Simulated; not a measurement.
## MnGa4: how the energy converges with the cutoff

MnGa4, Im-3m, a = 5.544 Å. The structure is a Materials Project entry; whether it is the stable form wasn't checked. The program: PBEsol, PAW, cutoff varied, Γ-centred 10×10×10 mesh on 5 atoms, Gaussian smearing 0.10 eV; collinear spin, largest moment 0.6 μB. Single points at one geometry, the cutoff alone changed; ΔE is the energy at zero smearing over the run at 850 eV (runs within 0.3 meV/atom of it are left out). The run at 150 eV ended in another magnetic state and is left out. The runs up to 380 eV lie under the cutoff recommended for these PAW datasets.

| cutoff (eV) | ΔE (meV/atom) |
| --- | --- |
| 200 | ? |
| 250 | 1327.93 |
| 300 | 139.50 |
| 350 | 8.80 |
| 380 | 2.31 |
| 420 | 1.31 |
| 460 | 0.72 |
| 520 | 0.30 |

Q: Assume ΔE falls exponentially with the cutoff, fit y = ln ΔE against x, the cutoff in eV, to the other rows, and predict the missing value.

A: y = 7.191, 4.938, 2.175, 0.837, 0.270, -0.329, -1.204. Means x = 382.9, y = 1.9826; Σ(Δx)² = 51743, ΣΔxΔy = -1619; the slope is their ratio. y = 13.96 − 0.03129 x, a factor of ten per 74 eV. At 200 eV this gives ΔE = 2212.77 meV/atom. The run gave 8368.31, a ratio of 0.26. Between neighbouring rows the decay runs from a factor of ten per 42 eV to one per 162 eV, so one exponential is only a rough guide.

Timing: 12 of the runs behind this (PBEsol single point; inputs of 5 atoms) took 7.9 to 62 s of wall time each (median 24 s), on one thread of Intel Xeon Platinum 8375C (Ice Lake) or Intel Xeon Platinum 8488C (Sapphire Rapids). Launch command: `dft run input.yaml --threads 1 --pin off --max-ram 2560MiB --backend cpu --events-out ev --progress --plain --runs-dir out`. The hosts were shared, and the program was a development build.
